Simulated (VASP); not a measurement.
Wanted: the native input for a VASP 6.6.1 run.

| Property | Result |
| --- | --- |
| Task | single point |
| Functional | PBEsol |
| Potentials or basis | VASP PAW PBE potentials, release 64 (Ba_sv, O) |
| Cutoff | 520 eV |
| k mesh | 9 × 9 × 4 |
| Occupations | gaussian, width 0.05 eV |
| Spin | no spin polarisation |
| Dipole correction | no |
| Further INCAR settings | ALGO = Normal; EDIFF = 1e-06; NBANDS = 24 |

The structure of BaO lies in POSCAR:

```
BaO
1.0
    4.3611560494      0.0000000000      0.0000000000
   -2.1805780247      3.7768719287      0.0000000000
    0.0000000000      0.0000000000      6.6055760000
Ba O
2 2
Direct
    0.6666666667      0.3333333333      0.4899690000
    0.3333333333      0.6666666667      0.9899690000
    0.6666666667      0.3333333333      0.8850310000
    0.3333333333      0.6666666667      0.3850310000
```

The cell comes from a database or a generator and needn't be the stable form of this composition.

One way to write it, as run:

INCAR

```
SYSTEM = BaO
  PREC = Accurate
  ENCUT = 520
  EDIFF = 1E-6
  ISMEAR = 0
  SIGMA = 0.05
  LREAL = .FALSE.
  LASPH = .TRUE.
  NELM = 100
  ALGO = Normal
  ISIF = 2
  LWAVE = .FALSE.
  LCHARG = .TRUE.
  GGA = PS
  LELF = .TRUE.
  LVHAR = .TRUE.
  NBANDS = 24
```

KPOINTS

```
regular mesh
0
G
  9 9 4
  0 0 0
```

Potentials or basis: VASP PAW PBE potentials, release 64 (Ba_sv, O).

Run with:

```sh
$ cat potpaw_PBE.64/Ba_sv/POTCAR potpaw_PBE.64/O/POTCAR > POTCAR
$ mpirun -np 1 vasp_std > vasp.out
```

It gave:

- Pressure: -2.3 GPa
- Largest force: 0.005 eV/Å
- Band gap on the k mesh: 2.01 eV, indirect (least direct gap 2.42 eV)

Caveat: the PAW data sets were made with another functional, which shifts forces and pressure a little; spin-orbit coupling is left out, which moves the levels of the heavy elements; an odd mesh through Γ misses points on the zone boundary, where band edges often lie.

It took 40 s on 1 thread of Intel(R) Xeon(R) Platinum 8488C (Sapphire Rapids), with other jobs on the host, peak memory 0.26 GiB.
